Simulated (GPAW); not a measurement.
TlCl:

```
Tl Cl
1.0
     3.83400    0.00000    0.00000
     0.00000    3.83400    0.00000
     0.00000    0.00000    3.83400
Tl Cl
1 1
Direct
  0.00000 0.00000 0.00000
  0.50000 0.50000 0.50000
```

Program: GPAW 26.7.0. Alike in all runs: task band structure; no spin polarisation; cell as given; k mesh 7 × 7 × 7; cutoff (eV) 600; smearing fermi-dirac 0.05 eV.

**Question.** Order these runs on this cell by their pressure, lowest first.
A. level BLYP; potentials or basis PAW data sets generated in the run's folder for this functional, pw; band points 80; eigensolver davidson
B. level PBEsol; potentials or basis PAW data sets generated in the run's folder for this functional, pw; band points 80
C. level LDA; potentials or basis the program's PAW data sets (release 1.2.1) made for this functional, pw; band points 100

**Answer.** C (-3.3 GPa), B (-1.5 GPa), A (3.5 GPa).

Runs at the PBE level aren't shown here.

Wall times with 2 atoms in the input: BLYP band structure, 53 s; PBEsol band structure, 63 s; LDA band structure, 74 s. They ran on one thread of Intel Xeon at 2.7 GHz. The times give a sense of scale, and aren't a controlled comparison. The hosts were shared, so the times are rough.
